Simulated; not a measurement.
# How much do the gradients of HfMo2O8 depend on the method?

Cell: a Materials Project structure (computed, not necessarily an observed phase).

```cif
data_HfMo2O8
_symmetry_space_group_name_H-M 'C2/c'
_symmetry_Int_Tables_number 15
_cell_length_a 11.4754
_cell_length_b 8.0901
_cell_length_c 7.5590
_cell_angle_alpha 90.000
_cell_angle_beta 122.308
_cell_angle_gamma 90.000
loop_
_atom_site_label
_atom_site_type_symbol
_atom_site_symmetry_multiplicity
_atom_site_Wyckoff_symbol
_atom_site_fract_x
_atom_site_fract_y
_atom_site_fract_z
Hf Hf 4 e 0.5000 0.4795 0.7500
Mo Mo 8 f 0.7154 0.7777 0.7582
O7 O 8 f 0.6461 0.6986 0.2878
O8 O 8 f 0.6548 0.6588 0.9377
O10 O 8 f 0.6253 0.0414 0.1654
O11 O 8 f 0.5921 0.3881 0.0777
```

One atom of each set is listed; the run and its k-mesh use a cell of 22 atoms with edges of 7.02, 7.02, 7.56 Å.

First run. Method: Kohn–Sham DFT, PBE, plane waves and PAW, scalar-relativistic, 420 eV cutoff, Γ-centred 4×4×3 k-points, Fermi–Dirac smearing 0.02 eV.

| site | V_zz (10²¹ V/m²) | η |
| --- | --- | --- |
| Hf | 10.98 | 0.45 |
| Mo | -13.26 | 0.59 |
| O7 | -4.45 | 0.22 |
| O8 | -4.07 | 0.68 |
| O10 | 1.71 | 0.66 |
| O11 | 4.63 | 0.97 |

Second run. The same atoms and settings, except that the functional is r2SCAN and the cutoff is 500 eV.

(1) Given the first result, estimate the second.

Results:

(1) 

| site | V_zz | η | change of V_zz |
| --- | --- | --- | --- |
| Hf | 11.15 | 0.44 | +0.17 |
| Mo | -13.73 | 0.68 | -0.47 |
| O7 | -4.56 | 0.30 | -0.11 |
| O8 | -4.02 | 0.71 | +0.05 |
| O10 | -1.67 | 0.97 | – |
| O11 | 4.88 | 0.92 | +0.25 |

The largest change of V_zz along a kept axis is on Mo, from -13.26 to -13.73. In per cent, |V_zz| changes by +1 on Hf, +4 on Mo, -1 to +5 on O (all sites that start above 0.5, bar those whose gradient vanishes or changes sign or whose main axis turns by over 40°). On O10 the largest principal value lies along another axis in the second run, so the two V_zz can't be compared directly.

Without spin–orbit coupling the gradients at and beside Hf can be off by some per cent, at some sites by more.
For the first run: The largest force is 1.1 eV/Å, so the atoms aren't at the calculated equilibrium and relaxing them would move these values.
For the second run: At this cell the r2SCAN pressure is -9 GPa, so with r2SCAN the cell would shrink if it were relaxed. The entry's cell may itself be off. The largest force is 1.7 eV/Å, so the atoms aren't at the calculated equilibrium and relaxing them would move these values.

Time and hardware: of two timed runs behind this (inputs of 22 atoms), the shorter needed 68 s of wall time and the longer 2.1 min, on one thread of Arm Neoverse V2. Launch command: `dft run input.yaml --threads 1 --pin off --max-ram 2560MiB --backend cpu --events-out ev --progress --plain --runs-dir out`. The hosts were shared, so the times are rough. The program was a development build.
